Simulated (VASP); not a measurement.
The system is In2Pt.

```xyz
3
Lattice="0.0000 3.2056 3.2056 3.2056 0.0000 3.2056 3.2056 3.2056 0.0000" Properties=species:S:1:pos:R:3 pbc="T T T"
In    1.6028    1.6028    1.6028
In    4.8085    4.8085    4.8085
Pt    0.0000    0.0000    0.0000
```

The cell comes from a database or a generator and needn't be the stable form of this composition.

```yaml
Program: VASP 6.6.1
Task: relaxation of cell and atoms
Functional: PBE
Potentials_or_basis: VASP PAW PBE potentials, release 64 (In_d, Pt)
Cutoff: 600 eV
k_mesh: 12 × 12 × 12
Occupations: gaussian, width 0.1 eV
Spin: no spin polarisation
```

At the start: pressure 3.1 GPa; volume 21.96 Å³/atom.

Problem. How do energy, volume and symmetry change on relaxing?

Solution. Over 3 steps the energy falls by 6.2 meV/atom and the volume is 22.64 Å³/atom (+3.1 %); space group Fm-3m (No. 225, to 0.05 Å).

The path:
```csv
step,energy change (eV),largest force (eV/Å),pressure (GPa),volume (Å³)
1,0.0000,0.0000,3.06,65.88
2,-0.0021,0.0000,-2.50,69.96
3,-0.0186,0.0000,0.00,67.92
```

Final structure:
```
In Pt
1.0
     0.00000    3.23835    3.23835
     3.23835    0.00000    3.23835
     3.23835    3.23835    0.00000
In Pt
2 1
Direct
  0.25000 0.25000 0.25000
  0.75000 0.75000 0.75000
  0.00000 0.00000 0.00000
```

The PBE cell relaxation behind this (3 atoms in its input) needed 2.7 min (wall time) on one MPI rank of Intel Xeon 6975P-C (Granite Rapids). Command: `mpirun -np 1 vasp_std > vasp.out`. The host was shared with other jobs, which can slow a run.
